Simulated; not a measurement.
# What moves the field gradients of ZnH2SO5?

Cell of run 1: an entry of the Crystallography Open Database (COD), its atoms then relaxed with PBE in this cell.

```cif
data_ZnH2SO5
_symmetry_space_group_name_H-M 'C2/c'
_symmetry_Int_Tables_number 15
_cell_length_a 6.9250
_cell_length_b 7.5910
_cell_length_c 7.5030
_cell_angle_alpha 90.000
_cell_angle_beta 116.248
_cell_angle_gamma 90.000
loop_
_atom_site_label
_atom_site_type_symbol
_atom_site_symmetry_multiplicity
_atom_site_Wyckoff_symbol
_atom_site_fract_x
_atom_site_fract_y
_atom_site_fract_z
Zn Zn 4 c 0.2500 0.2500 0.0000
H H 8 f 0.0882 0.0364 0.7056
S S 4 e 0.5000 0.0942 0.7500
O9 O 8 f 0.5129 0.2050 0.5932
O13 O 8 f 0.6971 0.9790 0.8376
O17 O 4 e 0.5000 0.6124 0.7500
```

One atom of each set is listed; the run and its k-mesh use a cell of 18 atoms with edges of 5.14, 5.14, 7.50 Å.

All runs are DFT with the program (plane waves and PAW, scalar-relativistic unless spin–orbit coupling is named, Γ-centred meshes, Fermi–Dirac smearing where given) in this cell.

Run 1: PBE, atoms relaxed; 420 eV, 5×5×4 k-points, smearing 0.02 eV.
Run 2: r2SCAN, at the relaxed atoms; 500 eV, 5×5×4 k-points, smearing 0.02 eV.
Run 3: LDA, at the relaxed atoms; 420 eV, 5×5×4 k-points, smearing 0.02 eV.

| run | Zn V_zz (η) | O9 V_zz (η) | O13 V_zz (η) | O17 V_zz (η) |
| --- | --- | --- | --- | --- |
| 1 | 2.16 (0.94) | 14.16 (0.18) | 14.17 (0.33) | 9.38 (0.88) |
| 2 | ? | ? | ? | ? |
| 3 | 2.05 (1.00) | 13.78 (0.18) | 13.79 (0.33) | 8.54 (0.85) |

V_zz in 10²¹ V/m²; 4 of the 6 sets of like atoms are followed.

**Question.** Estimate the row of run 2.

**Answer.** Zn: 2.23 (0.91); O9: 14.55 (0.17); O13: 14.62 (0.30); O17: 9.73 (0.92). It lies nearest to run 1, from whose tensors on these sites it differs by 0.51 at most (largest principal value of the difference, on O17).

With these PAW files V_zz is typically within 2 to 3 % of all-electron values, but misses above 10 % occur on Zn. In runs 2, 3 the atoms aren't at the calculated equilibrium (largest force 0.62, 0.54 eV/Å). The cell isn't the equilibrium one in run 3 (calculated pressure -6 GPa), and the entry's cell may itself be off. The entry's hydrogen positions were far off; the other atoms hardly move on relaxation.

Time and hardware: 3 timed runs behind this (inputs of 18 atoms) took 43 s to 3.8 min of wall time each, on one thread of Arm Neoverse V1. Launch command: `dft run input.yaml --threads 1 --pin off --max-ram 3072MiB --backend cpu --events-out ev --progress --plain --runs-dir out`. The hosts were shared, so the times are rough. The program was a development build.
